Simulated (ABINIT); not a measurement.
Crystal: YbSi2.

```
Yb Si
1.0
     3.77100    0.00000    0.00000
    -1.88550    3.26578    0.00000
     0.00000    0.00000    4.09800
Yb Si
1 2
Direct
  0.00000 0.00000 0.00000
  0.66667 0.33333 0.50000
  0.33333 0.66667 0.50000
```

| Property | Result |
| --- | --- |
| Program | ABINIT 10.8.3 (patched build) |
| Task | relaxation of cell and atoms |
| Functional | PBEsol |
| Potentials or basis | JTH PAW PBE v2.0 |
| Cutoff | 544 eV |
| k mesh | 4 × 4 × 4 |
| Occupations | fermi-dirac, width 0.05 eV |
| Spin | collinear spin, ferromagnetic start |
| Starting moments | [1.0, 0.0, 0.0] μB |

At the start: pressure 12.8 GPa; volume 16.82 Å³/atom.

**Question.** How do energy, volume and symmetry change on relaxing?

**Answer.** Over 8 steps the energy falls by 127.5 meV/atom and the volume is 18.14 Å³/atom (+7.8 %); space group P6/mmm (No. 191, to 0.05 Å); moment 0.00 μB per cell.

Step by step:
```tsv
step	energy change (eV)	largest force (eV/Å)	pressure (GPa)	volume (Å³)
1	0.0000	0.0000	12.84	50.47
2	-0.2095	0.0000	6.56	52.47
3	-0.3466	0.0000	-0.08	55.18
4	-0.3622	0.0000	-1.25	55.69
5	-0.3721	0.0000	-1.64	55.72
6	-0.3787	0.0000	-1.28	55.30
7	-0.3820	0.0000	-0.46	54.67
8	-0.3824	0.0000	-0.05	54.43
```

Final structure:
```cif
data_structure
_symmetry_space_group_name_H-M 'P 1'
_symmetry_Int_Tables_number 1
_cell_length_a 4.0156
_cell_length_b 4.0156
_cell_length_c 3.8976
_cell_angle_alpha 90.000
_cell_angle_beta 90.000
_cell_angle_gamma 120.000
_cell_volume 54.43
loop_
_atom_site_label
_atom_site_type_symbol
_atom_site_fract_x
_atom_site_fract_y
_atom_site_fract_z
_atom_site_occupancy
Yb1 Yb 0.00000 0.00000 0.00000 1
Si1 Si 0.66667 0.33333 0.50000 1
Si2 Si 0.33333 0.66667 0.50000 1
```

Caveat: the k mesh is coarse (spacing up to 0.48 Å⁻¹), so the values aren't converged; small starting moments can end in a higher magnetic state in this program; the PAW data sets were made with another functional, which shifts forces and pressure a little; without U or exact exchange the f levels are misplaced, which can shift volumes.

Time and hardware: the PBEsol cell relaxation behind this (3 atoms in its input) took 6.7 min (wall time) on 4 MPI ranks of Arm Neoverse V1. The command was `mpirun --bind-to none -np 4 abinit run.abi > log 2>&1`. The host was shared, so the time is rough.
